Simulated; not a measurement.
Set up this calculation, as the native input.

| Property | Result |
| --- | --- |
| Task | band structure |
| Functional | BLYP |
| Potentials or basis | built-in PAW |
| Cutoff | 420 eV (not typed: the program's choice for these potentials) |
| k mesh | 5 × 5 × 5 |
| Occupations | fermi-dirac, width 0.05 eV |
| Spin | collinear spin, ferromagnetic start |
| Starting moments | [0.0, 2.0, 2.0, 2.0, 0.0] μB |
| Path | [["G", "X", "M", "G", "R", "X"], ["M", "R"]] |
| Points for each segment of the path | 14 |

The system is InCo3N.

```xyz
5
Lattice="3.8271 0.0000 0.0000 0.0000 3.8271 0.0000 0.0000 0.0000 3.8271" Properties=species:S:1:pos:R:3 pbc="T T T"
In    0.0000    0.0000    0.0000
Co    0.0000    1.9136    1.9136
Co    1.9136    0.0000    1.9136
Co    1.9136    1.9136    0.0000
N     1.9136    1.9136    1.9136
```

The cell comes from a database or a generator and needn't be the stable form of this composition.

The input as run:

input.yaml

```yaml
crystal:
  lattice:
    - [3.8271013967, 0.0, 0.0]
    - [0.0, 3.8271013967, 0.0]
    - [0.0, 0.0, 3.8271013967]
  atoms:
    - { symbol: In, position: [0.0, 0.0, 0.0] }
    - { symbol: Co, position: [0.0, 0.5, 0.5], spin: 2.0 }
    - { symbol: Co, position: [0.5, 0.0, 0.5], spin: 2.0 }
    - { symbol: Co, position: [0.5, 0.5, 0.0], spin: 2.0 }
    - { symbol: "N", position: [0.5, 0.5, 0.5] }
hamiltonian:
  xc: blyp
  pseudopotentials: { kind: paw }
magnetization:
  spin_polarized: true
kpoints:
  mp_grid: { grid: [5, 5, 5] }
  band_path:
    path:
      - [[0.0, 0.0, 0.0], [0.0, 0.5, 0.0], [0.5, 0.5, 0.0], [0.0, 0.0, 0.0], [0.5, 0.5, 0.5], [0.0, 0.5, 0.0]]
      - [[0.5, 0.5, 0.0], [0.5, 0.5, 0.5]]
    npoints: 14
scf:
  occupations: { method: fermi_dirac, width: 0.05 }
  n_extra_bands: 12
output:
  forces: true
  stress: true
  eigenvalues: true
  fatbands: false
```

Potentials or basis: built-in PAW.

The run is started by

```bash
$ dft run input.yaml --threads 2 --pin off --max-ram 5632MiB --backend cpu --events-out ev --progress --plain --runs-dir out
```

Results of the run:

- Pressure: 12.8 GPa
- Band gap on the k mesh: none (metal or under the smearing width)
- Net moment: 2.64 μB per cell
- Absolute moment: 2.90 μB per cell
- Site moments: In -0.03; Co +0.83; N +0.11 μB

Caveat: the pressure holds a Pulay correction of +0.3 GPa for the finite cutoff; spin-orbit coupling is left out, which moves the levels of the heavy elements; the PAW data sets come from PBE, with cores solved anew for the run's functional, which leaves a small shift of forces and pressure.

Wall time 11 s on 2 threads of Arm Neoverse V1 (shared host), peak memory 0.45 GiB.
